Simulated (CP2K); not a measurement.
**Au: equation of state with PBE**

Au:

```
Au
1.0
     2.87792    0.00000    0.00000
     1.43896    2.49236    0.00000
     1.43896    0.83079    2.34982
Au
1
Direct
  0.00000 0.00000 0.00000
```

```
Program                             : CP2K 2026.2
Task                                : equation of state
Functional                          : PBE
Potentials or basis                 : POTENTIAL_UZH Au GTH-PBE-q11; TZVP-MOLOPT-PBE-GTH basis
Density cutoff                      : 6803 eV
k mesh                              : 11 × 11 × 11
Occupations                         : fermi-dirac, width 0.05 eV
Spin                                : no spin polarisation
SCF solver                          : diagonalisation with k points
Quickstep method                    : GPW
EPS_DEFAULT                         : 1.0E-10
EPS_SCF                             : 1.0E-6
MAX_SCF                             : 100
SCF_GUESS                           : ATOMIC
k points reduced by the point group : yes
Mesh centred on Gamma               : yes
CHOLESKY                            : OFF
EPS_EIGVAL                          : 1.0E-7
MIXING METHOD                       : BROYDEN_MIXING
MIXING ALPHA                        : 0.4
NBUFFER                             : 8
NGRIDS                              : 4
Basis sets                          : Au TZVP-MOLOPT-PBE-GTH-q11
Potentials                          : Au GTH-PBE-q11 of POTENTIAL_UZH
ADDED_MOS                           : [11]
REL_CUTOFF (Ry)                     : 60 Ry
MIXING BETA (1/bohr)                : 1.5 1/bohr
CUTOFF of the grids                 : 500 Ry
```

```
Equilibrium volume : 18.45 Å³/atom (rough: see the caveat)
Bulk modulus       : 139 GPa (rough)
```

Energy against volume, from the lowest point:
| volume (Å³/atom) | energy (meV/atom) |
| --- | --- |
| 15.843 | 216.15 |
| 16.181 | 153.90 |
| 16.518 | 103.86 |
| 16.855 | 64.64 |
| 17.192 | 34.97 |
| 17.529 | 13.75 |
| 17.866 | 0.00 |

All runs of the series together: 21 min on 1 thread of Arm Neoverse N1, with other jobs on the host.

Caveat: the minimum lies near or beyond the end of the volumes run; with these potentials and basis sets, volumes of gold and of layered tellurides can stand 1.5 % and more from those of plane-wave programs; the basis of atomic orbitals isn't converged, which shifts pressures, moduli and gaps. The run has no spin-orbit coupling, so splittings on Au are missing.
